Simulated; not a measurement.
## KMnF$_{3}$: a scan of SCF settings

KMnF$_{3}$ is taken as an experimental structure (space group Pm-3m), 5 atoms in the cell. The computed pressure is over 10 GPa in size, so the cell is far from the computed equilibrium volume. Source: COD entry 2102561; it may be a high-temperature, high-pressure or metastable form.

```
CELL_PARAMETERS angstrom
4.18690 0.00000 0.00000
0.00000 4.18690 0.00000
0.00000 0.00000 4.18690
ATOMIC_POSITIONS crystal
F 0.50000 0.00000 0.00000
F 0.00000 0.50000 0.00000
F 0.00000 0.00000 0.50000
K 0.50000 0.50000 0.50000
Mn 0.00000 0.00000 0.00000
```

Numbers behind element symbols give the atom's place in this list.

Level of theory: DFT, LDA, PAW, plane waves, scalar-relativistic (development build ahead of 0.2.0).

| Item | Value |
| --- | --- |
| Plane-wave cutoff | 420 eV |
| k-point mesh | 5×5×5 (Γ-centred) |
| Occupations | Fermi–Dirac smearing, 0.05 eV |
| Valence electrons | 45 |
| Spin | off |

The starting density is a sum of atomic densities corrected by a trained network, so it is already close to self-consistency.

A semilocal functional without U tends to delocalise d and f electrons, and can give a metal where the real compound is an insulator. Spin is off, though the compound may be magnetic.

The run was started with:
```sh
dft run input.yaml --threads 2 --pin off --max-ram 5120MiB --backend cpu --events-out ev --progress --plain --runs-dir out
```

Machine: 2 threads of Arm Neoverse N1, with other jobs on the host.

Each row changes the named settings. The search for lower states is off throughout, and rows that name a mixer don't switch to direct minimisation unless they say so. “A, then B” is a new run with the settings A changed by B. Counts include iterations that the program adds to test a close or to solve more bands, and some failed runs stop two short of their limit.

```csv
settings,iteration limit,outcome,wall time (s),result against the default run
default SCF settings,default,converged in 9 iterations,2.5,reference
"Broyden, β 0.5, preconditioner Kerker",60,converged in 10 iterations,1.9,the same free energy
iteration limit 12,12,converged in 9 iterations,1.8,the same free energy
"Anderson, β 0.8, history 2, no preconditioner",60,converged in 21 iterations,3.1,the same free energy
"linear mixing, β 0.7, Kerker",60,converged in 43 iterations,5.1,the same free energy
"Broyden, β 0.3, preconditioner Kerker",60,converged in 12 iterations,2.1,the same free energy
cutoff 120 eV,60,converged in 10 iterations,0.8,"free energy shifted by +70613 meV/atom, so these numbers say nothing of the material, pressure -141.4 GPa against -15.2"
"MSR1 mixing, preconditioner Resta",60,converged in 7 iterations,1.5,"the same free energy, Resta's filter was dropped, as the levels read as a metal's, so the mixing went unfiltered"
cutoff 700 eV,default,converged in 9 iterations,3.2,"free energy shifted by -5.4 meV/atom, pressure -15.1 GPa against -15.2"
```

With the default settings (MSR1 mixing, preconditioner LDOS) the run converges, with no gap on the k-mesh. At the default threshold and band count the same state takes 7 iterations at best (“MSR1 mixing, preconditioner Resta”) and 43 at worst (“linear mixing, β 0.7, Kerker”). All runs converged.
